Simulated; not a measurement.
Calculated gradients around a point defect for AlP with Sn replacing P

Defect: Sn replacing P, cell charge -1, 54 atoms; a supercell of AlP (zinc blende type, F-43m) built from a COD entry, with the ions relaxed around the defect (PBE).

Space group F-43m (No. 216); a = 16.3530 Å.

```
site  Wyckoff  site symmetry       x       y       z
 Al1      16e            .3m  0.4118  0.0882  0.4118
 Al3      24g           2.mm  0.7500  0.0828  0.7500
 Al5      48h            ..m  0.7495  0.9167  0.5833
Al14       4d           -43m  0.7500  0.7500  0.7500
Al18      16e            .3m  0.0835  0.5835  0.9165
  Sn       4a           -43m  0.5000  0.0000  0.5000
 P29      48h            ..m  0.6684  0.0000  0.6684
 P32      16e            .3m  0.8335  0.8335  0.6665
 P36      16e            .3m  0.1669  0.6669  0.8331
 P42      24f           2.mm  0.0000  0.6667  0.0000
```

One atom of each set is listed; the run and its k-mesh use a cell of 54 atoms with edges of 11.56, 11.56, 11.56 Å.

Level of theory: DFT, PBE, plane waves and PAW, scalar-relativistic, 420 eV cutoff, Γ-centred 2×2×2 k-points, Fermi–Dirac smearing 0.01 eV, cell charge -1.

Conventions: |V_zz| ≥ |V_yy| ≥ |V_xx|, η = (V_xx − V_yy)/V_zz, C_Q = eQV_zz/h.

Moments used: Q(27Al) = 146.6 mb. A dash for C_Q marks nuclei without such a moment.

Task: What gradients do the nuclei at and around the defect feel?

Result: The run is not spin-polarised.

```
site  atoms alike  distance (Å)  to the next image (Å)  V_zz (10²¹ V/m²)     η  C_Q (MHz)
  Sn            1          0.00                  11.56              0.00     –          –
 Al1            4          2.50                   9.63             -1.87  0.00      -6.64
 P29           12          3.89                   7.67             -1.67  0.03          –
 Al5           12          4.51                   8.07             -0.26  0.20     -0.916
 P42            6          5.45                   8.62             -0.10  0.54          –
 Al3            6          5.94                   5.94              0.64  0.04       2.26
 P32            4          6.68                   6.68              0.19  0.00          –
 P36            4          6.68                   6.68              0.24  0.00          –
Al18            4          7.08                   7.08            -0.078  0.00     -0.275
Al14            1          7.08                   7.08              0.00     –          0
```

In the pure host every site is cubic and has no gradient, so all of these come from the defect and its images.

The impurity has 4 Al at 2.50 Å. Its isomer shift, from the density at the nucleus and a line fitted to measured compounds (rms miss 0.12 mm/s), is 1.63 mm/s against SnO₂, with ΔE_Q = 0.00 mm/s.

The defect repeats with the cell of 54 atoms, so it feels its images. Al3, P32, P36, Al18 and Al14 lie about as near to a second image as to the first, so V_zz and η there (zeros too) aren't those beside a lone defect. The relaxation keeps the site symmetry -43m of the start, so the impurity can't leave its site; a start off the site could end lower. A uniform background compensates the cell's charge. With a gap of 0.6 eV on this mesh, small gradients can still move by 0.1 × 10²¹ V/m² or more as the k-mesh gets denser.

Run time: the run behind this (54 atoms in its input) took 3.1 min (wall time) on one thread of Arm Neoverse V1, with a peak memory of 1.7 GiB. The command was `dft run input.yaml --threads 1 --pin off --max-ram 3072MiB --backend cpu --events-out ev --progress --plain --runs-dir out`. The machine was shared with other jobs. The program was a development build.
